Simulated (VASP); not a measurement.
## ZrS: equation of state with PBE

ZrS:

```
CELL_PARAMETERS angstrom
3.55000 0.00000 0.00000
0.00000 3.55000 0.00000
0.00000 0.00000 6.31000
ATOMIC_POSITIONS crystal
Zr 0.50000 0.00000 0.81000
Zr 0.00000 0.50000 0.19000
S 0.50000 0.00000 0.31000
S 0.00000 0.50000 0.69000
```

```yaml
Program: VASP 6.6.1
Task: equation of state
Functional: PBE
Potentials_or_basis: VASP PAW PBE potentials, release 64 (Zr_sv, S)
Cutoff: 520 eV
k_mesh: 8 × 8 × 4
Occupations: fermi-dirac, width 0.05 eV
Spin: no spin polarisation
```

The equilibrium volume is 18.79 Å³/atom, the bulk modulus at fixed shape and positions is 125 GPa and the pressure derivative of the bulk modulus is 4.4.

Energy against volume, from the lowest point:
| volume (Å³/atom) | energy (meV/atom) |
| --- | --- |
| 18.688 | 0.00 |
| 19.085 | 1.52 |
| 19.483 | 9.07 |
| 19.880 | 22.02 |
| 20.278 | 39.76 |
| 20.676 | 61.80 |
| 21.073 | 87.67 |

All runs of the series together: 8 min on 1 thread of Intel(R) Xeon(R) Platinum 8488C (Sapphire Rapids) (shared host).

Caveat: the cell was scaled at fixed shape and fractional positions, which overstates the stiffness of a crystal with free parameters, most of all of layers and chains.
